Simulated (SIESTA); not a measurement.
Crystal: CuO (Tenorite).

```
Cu O
1.0
     2.34185   -1.71130    0.00000
     2.34185    1.71130    0.00000
    -0.85003    0.00000    5.05787
Cu O
2 2
Direct
  0.50000 0.00000 0.50000
  0.00000 0.50000 0.00000
  0.41840 0.58160 0.75000
  0.58160 0.41840 0.25000
```

Base run:

```yaml
Program: SIESTA 5.4.2
Functional: PBE
Potentials_or_basis: PseudoDojo 0.4 standard (PBE files)
Basis: SZ (energy shift 0.002 Ry)
Grid_cutoff: 800 Ry
Energy_shift: 0.002 Ry
k_mesh: 10 × 10 × 5
Occupations: fermi-dirac, width 0.05 eV
Spin: no spin polarisation
```

Its results: band gap on the k mesh none (metal or under the smearing width); pressure 16.9 GPa; largest force 0.034 eV/Å.

Question: The run is repeated on the same cell with these changes: basis from SZ (energy shift 0.002 Ry) to DZ (energy shift 0.01 Ry); energy shift from 0.002 Ry to 0.01 Ry. What comes out?

Answer: Band gap on the k mesh none (metal or under the smearing width); pressure -7.0 GPa; largest force 0.214 eV/Å.

Caveats: the basis has no polarisation orbitals; the basis of atomic orbitals isn't converged, which shifts pressures, moduli and gaps; the run has no spin polarisation; semilocal functionals often make such compounds metallic where correlation or magnetic order opens a gap, which also shifts bond lengths; short orbitals over semicore shells can move pressures by several GPa (some runs); so large a pressure means that the cell lies far from this level's equilibrium, or that cutoff or potentials fall short (some runs); semicore shells carry a single zeta, which can move pressures by several GPa and volumes by a few percent (some runs).

Cost: of two timed runs behind this (PBE band structure; inputs of 4 atoms), the shorter took 17 s of wall time and the longer 18 s, on one thread of Arm Neoverse V1. Launch command of the longer: `siesta CuO.fdf > CuO.out 2>&1`. The hosts were shared with other jobs.
